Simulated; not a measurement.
Runs of the program on GaSe. It takes space group R3m (No. 160, trigonal). The conventional cell has a = 3.774 Å, b = 3.774 Å, c = 26.114 Å, α = 90.00°, β = 90.00°, γ = 120.00°. Se (site symmetry 3m) is surrounded by 3 Ga at 2.47 Å. Se (site symmetry 3m) has 3 Ga at 2.47 Å as nearest neighbours. Ga (site symmetry 3m) has 1 Ga at 2.44 Å and 3 Se at 2.47 Å as nearest neighbours. Ga (site symmetry 3m) is surrounded by 1 Ga at 2.44 Å and 3 Se at 2.47 Å. Measurements of this composition are mostly on another form, of space group No. 187.

| potentials or basis | spin | k mesh | gap on the mesh (eV) | pressure (GPa) | largest force (eV/Å) |
| --- | --- | --- | --- | --- | --- |
| all-electron LAPW, non-relativistic | off | 8 × 8 × 8 | 1.68 | 0.0 | (a) |
| all-electron LAPW, scalar-relativistic | off | 8 × 8 × 8 | 1.26 | -0.5 | 0.05 |
| all-electron LAPW, relativistic spinors | SOC, no magnetisation | 6 × 6 × 6 | 1.23 | -0.5 | 0.05 |
| all-electron LAPW, inner shells corrected to Dirac's equation | off | 8 × 8 × 8 | 1.26 | -0.5 | 0.05 |
| all-electron LAPW, scalar-relativistic | off | 6 × 6 × 6 | 1.26 | -0.5 | 0.05 |

Alike in all rows: task band structure; level PBEsol; cell as given; cutoff (eV) 301; smearing fermi-dirac 0.05 eV; basis error allowed 0.002 eV/atom.

Problem. Estimate the missing entries.

Solution. (a) 0.09.

Caveats: relativity is left out, which matters for the heavier elements (some runs).

A k mesh can miss the band edges, and rows without SOC leave out spin-orbit coupling on Ga, Se.

Wall time of the runs with 4 atoms in the input: PBEsol band structure (4 runs), 55 s to 2.7 min each; PBEsol band structure with spin-orbit coupling, 4.7 min. They ran on 2 threads of Arm Neoverse V1 or Intel Xeon at 2.5 GHz (Skylake/Cascade Lake). Launch command: `dft run input.yaml --threads 2 --pin off --max-ram 8192MiB --backend cpu --events-out ev --progress --plain --runs-dir out`. This isn't a like-for-like benchmark. The hosts were shared, and the program was a development build.
